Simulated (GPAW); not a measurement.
# TePb (Fm-3m) in GPAW: notebook, part 2 of 2

GPAW 26.7.0.

**3. Relaxation of cell and atoms, PBEsol+D3(BJ)**

File run.py:

```python
from ase.calculators.mixing import SumCalculator
from ase.filters import FrechetCellFilter
from ase.io import read, write
from ase.optimize import LBFGS
from dftd3.ase import DFTD3
from gpaw import GPAW, PW, setup_paths

setup_paths.insert(0, '.')

atoms = read('TePb.xyz')

calc = GPAW(mode=PW(600),
            xc='PBEsol',
            kpts={'size': (7, 7, 7), 'gamma': True},
            occupations={'name': 'fermi-dirac', 'width': 0.05},
            nbands=19,
            convergence={'density': 1e-05, 'forces': 0.0001},
            maxiter=150,
            txt='gpaw.txt')
atoms.calc = SumCalculator([calc, DFTD3(method='pbesol', damping='d3bj')])
opt = LBFGS(FrechetCellFilter(atoms), trajectory='relax.traj', logfile='-')
done = opt.run(fmax=0.05, steps=60)
calc.write('gs.gpw')
write('result.traj', atoms)
print('Converged:', done)
print('Cell:', atoms.cell.cellpar().round(4))
print('Volume:', round(atoms.get_volume(), 4))
print(atoms.get_scaled_positions().round(5))
```

File TePb.xyz:

```xyz
2
Lattice="0.0000000000 3.2310000000 3.2310000000 3.2310000000 0.0000000000 3.2310000000 3.2310000000 3.2310000000 0.0000000000" Properties=species:S:1:pos:R:3 pbc="T T T"
Pb     0.0000000000      0.0000000000      0.0000000000
Te     3.2310000000      3.2310000000      3.2310000000
```

Potentials or basis: PAW data sets generated in the run's folder for this functional, pw.

Launch:

```console
$ gpaw-setup -f PBEsol Pb Te
$ OMP_NUM_THREADS=1 python run.py
```

gpaw.txt:

```text
__  _  _
 | _ |_)|_||  |
 |__||  | ||/\| - 26.7.0

Input parameters:
  mode=PW(ecut=600.0),
  convergence={'density': 1e-05, 'forces': 0.0001},
  kpts=MonkhorstPack(size=(7, 7, 7), gamma=True),
  maxiter=150,
  nbands=19,
  occupations=Occupations(name='fermi-dirac', width=0.05),
  xc=XC(name='PBEsol')

Diagonalizing LCAO Hamiltonian
Converting LCAO to pw mode

                 Te

       Pb

Atoms  # Å, Bohr magnetons
|   | symbol |        x |        y |        z |    initial magnetic moments |
|---|--------|----------|----------|----------|-----------------------------|
| 0 |     Pb | 0.000000 | 0.000000 | 0.000000 | ( 0.0000,  0.0000,  0.0000) |
| 1 |     Te | 3.231000 | 3.231000 | 3.231000 | ( 0.0000,  0.0000,  0.0000) |

Unit cell  # Å
| periodic |        x |        y |        z |  lengths |    angles |
|----------|----------|----------|----------|----------|-----------|
|      yes | 0.000000 | 3.231000 | 3.231000 | 4.569324 | 60.000000 |
|      yes | 3.231000 | 0.000000 | 3.231000 | 4.569324 | 60.000000 |
|      yes | 3.231000 | 3.231000 | 0.000000 | 4.569324 | 60.000000 |

Number of symmetries: 48
Symmetry operations  # r_c * U_cc + t_c -> r_c
|    | kind |            matrix            |
|----|------|------------------------------|
|  0 |  σ   |  1, 0, 0,  1, 0,-1,  1,-1, 0 |
|  1 |  C2  |  1, 0, 0,  1,-1, 0,  1, 0,-1 |
|  2 |  E   |  1, 0, 0,  0, 1, 0,  0, 0, 1 |
|  3 |  σ   |  1, 0, 0,  0, 0, 1,  0, 1, 0 |
|  4 |  C4  |  1, 0,-1,  1, 0, 0,  1,-1, 0 |
|  5 |  S6  |  1, 0,-1,  1,-1, 0,  1, 0, 0 |
|  6 |  σ   |  1, 0,-1,  0, 1,-1,  0, 0,-1 |
|  7 |  C3  |  1, 0,-1,  0, 0,-1,  0, 1,-1 |
|  8 |  S6  |  1,-1, 0,  1, 0, 0,  1, 0,-1 |
|  9 |  C4  |  1,-1, 0,  1, 0,-1,  1, 0, 0 |
| 10 |  C3  |  1,-1, 0,  0,-1, 1,  0,-1, 0 |
| 11 |  σ   |  1,-1, 0,  0,-1, 0,  0,-1, 1 |
| 12 |  σ   |  0, 1, 0,  1, 0, 0,  0, 0, 1 |
| 13 |  C4  |  0, 1, 0,  0, 1,-1, -1, 1, 0 |
| 14 |  C3  |  0, 1, 0,  0, 0, 1,  1, 0, 0 |
| 15 |  S6  |  0, 1, 0, -1, 1, 0,  0, 1,-1 |
| 16 |  C2  |  0, 1,-1,  1, 0,-1,  0, 0,-1 |
| 17 |  σ   |  0, 1,-1,  0, 1, 0, -1, 1, 0 |
| 18 |  S4  |  0, 1,-1,  0, 0,-1,  1, 0,-1 |
| 19 |  C4  |  0, 1,-1, -1, 1, 0,  0, 1, 0 |
| 20 |  C3  |  0, 0, 1,  1, 0, 0,  0, 1, 0 |
| 21 |  σ   |  0, 0, 1,  0, 1, 0,  1, 0, 0 |
[... 220 lines left out ...]
Stress tensor  # eV/Ang^3
|        x |        y |        z |
|----------|----------|----------|
| 0.004375 | 0.000000 | 0.000000 |
| 0.000000 | 0.004375 | 0.000000 |
| 0.000000 | 0.000000 | 0.004375 |

Forces  # eV/Ang
|        x |        y |        z |
|----------|----------|----------|
| -0.00000 | -0.00000 | -0.00000 |  # Pb   0
|  0.00000 |  0.00000 | -0.00000 |  # Te   1

Interpolating wave functions to new cell

                 Te

       Pb

Atoms  # Å, Bohr magnetons
|   | symbol |        x |        y |        z |    initial magnetic moments |
|---|--------|----------|----------|----------|-----------------------------|
| 0 |     Pb | 0.000000 | 0.000000 | 0.000000 | ( 0.0000,  0.0000,  0.0000) |
| 1 |     Te | 3.218299 | 3.218299 | 3.218299 | ( 0.0000,  0.0000,  0.0000) |

Unit cell  # Å
| periodic |         x |        y |        z |  lengths |    angles |
|----------|-----------|----------|----------|----------|-----------|
|      yes | -0.000000 | 3.218299 | 3.218299 | 4.551363 | 60.000000 |
|      yes |  3.218299 | 0.000000 | 3.218299 | 4.551363 | 60.000000 |
|      yes |  3.218299 | 3.218299 | 0.000000 | 4.551363 | 60.000000 |

Number of symmetries: 48
Symmetry operations  # r_c * U_cc + t_c -> r_c
|    | kind |            matrix            |
|----|------|------------------------------|
|  0 |  σ   |  1, 0, 0,  1, 0,-1,  1,-1, 0 |
|  1 |  C2  |  1, 0, 0,  1,-1, 0,  1, 0,-1 |
|  2 |  E   |  1, 0, 0,  0, 1, 0,  0, 0, 1 |
|  3 |  σ   |  1, 0, 0,  0, 0, 1,  0, 1, 0 |
|  4 |  C4  |  1, 0,-1,  1, 0, 0,  1,-1, 0 |
|  5 |  S6  |  1, 0,-1,  1,-1, 0,  1, 0, 0 |
|  6 |  σ   |  1, 0,-1,  0, 1,-1,  0, 0,-1 |
|  7 |  C3  |  1, 0,-1,  0, 0,-1,  0, 1,-1 |
|  8 |  S6  |  1,-1, 0,  1, 0, 0,  1, 0,-1 |
|  9 |  C4  |  1,-1, 0,  1, 0,-1,  1, 0, 0 |
| 10 |  C3  |  1,-1, 0,  0,-1, 1,  0,-1, 0 |
| 11 |  σ   |  1,-1, 0,  0,-1, 0,  0,-1, 1 |
| 12 |  σ   |  0, 1, 0,  1, 0, 0,  0, 0, 1 |
| 13 |  C4  |  0, 1, 0,  0, 1,-1, -1, 1, 0 |
| 14 |  C3  |  0, 1, 0,  0, 0, 1,  1, 0, 0 |
| 15 |  S6  |  0, 1, 0, -1, 1, 0,  0, 1,-1 |
| 16 |  C2  |  0, 1,-1,  1, 0,-1,  0, 0,-1 |
| 17 |  σ   |  0, 1,-1,  0, 1, 0, -1, 1, 0 |
| 18 |  S4  |  0, 1,-1,  0, 0,-1,  1, 0,-1 |
| 19 |  C4  |  0, 1,-1, -1, 1, 0,  0, 1, 0 |
| 20 |  C3  |  0, 0, 1,  1, 0, 0,  0, 1, 0 |
| 21 |  σ   |  0, 0, 1,  0, 1, 0,  1, 0, 0 |
[... 198 lines left out ...]
|          3 |       -10.985 |     2.000 |
|          4 |       -10.985 |     2.000 |
|          5 |        -6.457 |     2.000 |
|          6 |         0.135 |     2.000 |
|          7 |         4.257 |     2.000 |
[... 9 lines left out ...]
|         17 |        13.214 |     0.000 |
|         18 |        13.706 |     0.000 |

Gap: 0.911 eV
Transition (v -> c):
  (s=0, k=19, n=9, [0.43, 0.43, 0.43]) -> (s=0, k=19, n=10, [0.43, 0.43, 0.43])
No difference between direct/indirect transitions

Stress tensor  # eV/Ang^3
|        x |         y |         z |
|----------|-----------|-----------|
| 0.001200 |  0.000000 |  0.000000 |
| 0.000000 |  0.001200 | -0.000000 |
| 0.000000 | -0.000000 |  0.001200 |

Forces  # eV/Ang
|       x |        y |        z |
|---------|----------|----------|
| 0.00000 | -0.00000 | -0.00000 |  # Pb   0
| 0.00000 |  0.00000 |  0.00000 |  # Te   1

Interpolating wave functions to new cell

                 Te

       Pb

Atoms  # Å, Bohr magnetons
|   | symbol |        x |        y |        z |    initial magnetic moments |
|---|--------|----------|----------|----------|-----------------------------|
| 0 |     Pb | 0.000000 | 0.000000 | 0.000000 | ( 0.0000,  0.0000,  0.0000) |
| 1 |     Te | 3.162649 | 3.162649 | 3.162649 | ( 0.0000,  0.0000,  0.0000) |

Unit cell  # Å
| periodic |        x |         y |         z |  lengths |    angles |
|----------|----------|-----------|-----------|----------|-----------|
|      yes | 0.000000 |  3.162649 |  3.162649 | 4.472660 | 60.000000 |
|      yes | 3.162649 | -0.000000 |  3.162649 | 4.472660 | 60.000000 |
|      yes | 3.162649 |  3.162649 | -0.000000 | 4.472660 | 60.000000 |

Number of symmetries: 48
Symmetry operations  # r_c * U_cc + t_c -> r_c
|    | kind |            matrix            |
|----|------|------------------------------|
|  0 |  σ   |  1, 0, 0,  1, 0,-1,  1,-1, 0 |
|  1 |  C2  |  1, 0, 0,  1,-1, 0,  1, 0,-1 |
|  2 |  E   |  1, 0, 0,  0, 1, 0,  0, 0, 1 |
|  3 |  σ   |  1, 0, 0,  0, 0, 1,  0, 1, 0 |
|  4 |  C4  |  1, 0,-1,  1, 0, 0,  1,-1, 0 |
|  5 |  S6  |  1, 0,-1,  1,-1, 0,  1, 0, 0 |
|  6 |  σ   |  1, 0,-1,  0, 1,-1,  0, 0,-1 |
|  7 |  C3  |  1, 0,-1,  0, 0,-1,  0, 1,-1 |
|  8 |  S6  |  1,-1, 0,  1, 0, 0,  1, 0,-1 |
|  9 |  C4  |  1,-1, 0,  1, 0,-1,  1, 0, 0 |
| 10 |  C3  |  1,-1, 0,  0,-1, 1,  0,-1, 0 |
| 11 |  σ   |  1,-1, 0,  0,-1, 0,  0,-1, 1 |
| 12 |  σ   |  0, 1, 0,  1, 0, 0,  0, 0, 1 |
| 13 |  C4  |  0, 1, 0,  0, 1,-1, -1, 1, 0 |
| 14 |  C3  |  0, 1, 0,  0, 0, 1,  1, 0, 0 |
| 15 |  S6  |  0, 1, 0, -1, 1, 0,  0, 1,-1 |
| 16 |  C2  |  0, 1,-1,  1, 0,-1,  0, 0,-1 |
| 17 |  σ   |  0, 1,-1,  0, 1, 0, -1, 1, 0 |
| 18 |  S4  |  0, 1,-1,  0, 0,-1,  1, 0,-1 |
| 19 |  C4  |  0, 1,-1, -1, 1, 0,  0, 1, 0 |
| 20 |  C3  |  0, 0, 1,  1, 0, 0,  0, 1, 0 |
| 21 |  σ   |  0, 0, 1,  0, 1, 0,  1, 0, 0 |
[... 198 lines left out ...]
|          3 |       -10.378 |     2.000 |
|          4 |       -10.378 |     2.000 |
|          5 |        -6.211 |     2.000 |
|          6 |         0.979 |     2.000 |
|          7 |         4.753 |     2.000 |
[... 9 lines left out ...]
|         17 |        14.136 |     0.000 |
|         18 |        14.430 |     0.000 |

Gap: 0.832 eV
Transition (v -> c):
  (s=0, k=19, n=9, [0.43, 0.43, 0.43]) -> (s=0, k=19, n=10, [0.43, 0.43, 0.43])
No difference between direct/indirect transitions

Stress tensor  # eV/Ang^3
|         x |         y |         z |
|-----------|-----------|-----------|
| -0.015052 |  0.000000 |  0.000000 |
|  0.000000 | -0.015052 | -0.000000 |
|  0.000000 | -0.000000 | -0.015052 |

Forces  # eV/Ang
|        x |        y |        z |
|----------|----------|----------|
| -0.00000 |  0.00000 |  0.00000 |  # Pb   0
| -0.00000 | -0.00000 | -0.00000 |  # Te   1

# Writing to gs.gpw (mode='')
```

Hardware: 1 thread of Arm Neoverse V2, shared host.

Results:

```yaml
Free_energy: -9.3952 eV
Relaxed_volume: 31.63 Å³/atom
Relaxed_cell: a = 4.473 Å, b = 4.473 Å, c = 4.473 Å, α = 60.00°, β = 60.00°, γ = 60.00°
Space_group_after_relaxing_to_0.05_Å: Fm-3m (No. 225)
Energy_gained_by_relaxing: 16.8 meV/atom
Ionic_steps: 3
Pressure_after_relaxing: 0.2 GPa
Dispersion_energy_per_atom: -0.430 eV
```

The path:
```csv
step,energy change (eV),largest force (eV/Å),pressure (GPa),volume (Å³)
1,0.0000,0.0000,-2.62,67.46
2,-0.0118,0.0000,-2.16,66.67
3,-0.0336,0.0000,0.21,63.27
```

Final structure:
```cif
data_structure
_symmetry_space_group_name_H-M 'P 1'
_symmetry_Int_Tables_number 1
_cell_length_a 4.4727
_cell_length_b 4.4727
_cell_length_c 4.4727
_cell_angle_alpha 60.000
_cell_angle_beta 60.000
_cell_angle_gamma 60.000
_cell_volume 63.27
loop_
_atom_site_label
_atom_site_type_symbol
_atom_site_fract_x
_atom_site_fract_y
_atom_site_fract_z
_atom_site_occupancy
Pb1 Pb 0.00000 0.00000 0.00000 1
Te1 Te 0.50000 0.50000 0.50000 1
```

Levels at points of the mesh, in eV from the Fermi level:
| k point | band 7 | band 8 | band 9 | band 10 | band 11 | band 12 | band 13 | band 14 |
| --- | --- | --- | --- | --- | --- | --- | --- | --- |
| (0.00, 0.00, 0.00) | -5.71 | -1.93 | -1.93 | -1.93 | 3.77 | 3.77 | 3.77 | 5.31 |

Caveat: this odd mesh misses L, where the gap lies, so gap, dielectric constants and Born charges aren't listed; the real-space grid changes only in steps as the cell moves. The run has no spin-orbit coupling, so splittings on Pb, Te are missing.
